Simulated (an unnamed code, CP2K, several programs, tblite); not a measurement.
Energy against volume for AlGaAs2 (R3m) from a database structure, at fixed shape and fractional coordinates, computed by several methods (PBE and r2SCAN, where shown, with plane waves in the unnamed code); the cell shown is that of r2SCAN. With free coordinates or axes held, a curve is too stiff, and on another method's shape its minimum isn't the method's own volume. It is trigonal, R3m (No. 160); a = 4.013 Å, c = 19.639 Å in the conventional setting, 22.83 Å³ an atom. Al is surrounded by 4 As at 2.45–2.46 Å; Ga is surrounded by 4 As at 2.46 Å; As is surrounded by 1 Al at 2.46 Å and 3 Ga at 2.46 Å; As is surrounded by 3 Al at 2.45 Å and 1 Ga at 2.46 Å. Spin-unpolarised throughout; all numbers are computed. Energies count from each curve's lowest point; fits are third-order Birch-Murnaghan.

```xyz
4
Lattice="2.0066 1.1585 6.5462 -2.0066 1.1585 6.5462 0.0000 -2.3170 6.5462" Properties=species:S:1:pos:R:3 pbc="T T T"
Al    0.0000    0.0000   19.6321
Ga    0.0000    0.0000    9.8230
As    0.0000    0.0000    2.4521
As    0.0000    0.0000   12.2796
```

GFN1-xTB (tblite), on the shape of the cell shown, as a cluster of 108 atoms at the zone centre:

| V (Å³/atom) | E (meV/atom) |
| --- | --- |
| 20.087 | 99.78 |
| 21.456 | 24.89 |
| 22.826 | 0.00 |
| 24.195 | 2.17 |
| 25.565 | 23.09 |

The points scatter about the fit by more than 0.3 meV an atom, so no fit is quoted.

PBE, on the shape of its own relaxed cell:
```tsv
V (Å³/atom)	E (meV/atom)
22.181	19.28
22.889	4.60
23.597	0.00
24.305	3.95
25.013	15.13
```
V₀ = 23.60 Å³ an atom and B₀ = 64 GPa.

PBE/SZV (CP2K), on the shape of the cell shown:
```csv
V (Å³/atom),E (meV/atom)
20.087,238.51
21.456,105.11
22.826,29.83
24.195,0.00
25.565,7.46
```
V₀ = 24.57 Å³ an atom and B₀ = 72 GPa.

r2SCAN, on the shape of its own relaxed cell:
```tsv
V (Å³/atom)	E (meV/atom)
21.456	21.29
22.141	5.03
22.826	0.00
23.511	4.50
24.195	17.12
```
V₀ = 22.83 Å³ an atom and B₀ = 74 GPa.

light PBE (260 eV and a coarse mesh), on the shape of the cell shown:
```tsv
V (Å³/atom)	E (meV/atom)
21.000	74.51
21.913	35.66
22.826	5.07
23.739	4.41
24.652	0.00
25.565	38.74
```
The points scatter about the fit by more than 0.3 meV an atom, since at so low a cutoff the number of plane waves jumps with the volume, so no fit is quoted.

Wall times: PBE single point in the unnamed code (11 runs, 4 atoms), 0.59 to 2.1 s each on 2 threads; r2SCAN single point in the unnamed code (5 runs, 4 atoms), 4.2 to 5.2 s each on 2 threads. They ran on Intel Xeon 6975P-C (Granite Rapids). Each time covers all that its run computed. The hosts were shared, and the unnamed code was a development build.
